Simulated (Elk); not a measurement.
Turning relativity up and down in LiPt

```xyz
2
Lattice="2.7280 0.0000 0.0000 -1.3640 2.3625 0.0000 0.0000 0.0000 4.2260" Properties=species:S:1:pos:R:3 pbc="T T T"
Li    0.0000    0.0000    2.1130
Pt    1.3640    0.7875    0.0000
```

The cell is entry 1523302 of the Crystallography Open Database, unrelaxed.

Computed with Elk 11.2.3 (with local patches); functional PBE, with spin–orbit coupling. Settings: a Γ-centred 13×13×8 k mesh, Fermi–Dirac smearing of 0.054 eV, R·Kmax = 7.5, lmax = 8, sphere radii Li 1.57, Pt 2.44 bohr, no spin polarisation. Methods: all-electron APW+lo with Dirac cores.

Elk adds spin–orbit coupling in a second variation, which leaves splittings of heavy p states low (gaps of thallium halides came out 0.2 eV above those of Dirac's equation). Elk's basis wasn't converged run by run.

The speed of light is multiplied by the factor in the first column at a fixed cell: 100 is the non-relativistic limit, and factors under 1 make relativity stronger than in nature. Core levels are depths below the Fermi level (valence top where gapped).

```
c/c0  Pt 5s (eV)  Pt 4p splitting (eV)  sphere electrons − Z, Pt
   1        98.4                     ?                    -1.665
 1.3        87.7                     ?                    -1.626
 1.5        84.4                     ?                    -1.612
```

Q: Fill in "Pt 4p splitting (eV)" for the row "1.3".

A: 47.90.

Q: Give the missing entry: row "1.5", column "Pt 4p splitting (eV)".

A: 34.64.

Q: What belongs in the row "1", column "Pt 4p splitting (eV)"?

A: 90.55.

Q: How does the Pt 4p splitting scale with c?

A: From c/c0 = 1 to 1.5 it falls from 90.55 to 34.64 eV, a power of c^-2.37. First-order theory gives c^−2; the excess comes from higher orders in (Z/c)², which pull the p1/2 state in.

Run times: 3 timed runs behind this (inputs of 2 atoms) needed 8.5 to 8.7 min of wall time each, on one thread of Arm Neoverse N1. Launch command: `OMP_NUM_THREADS=1 elk`. The hosts were shared, so the times are rough.
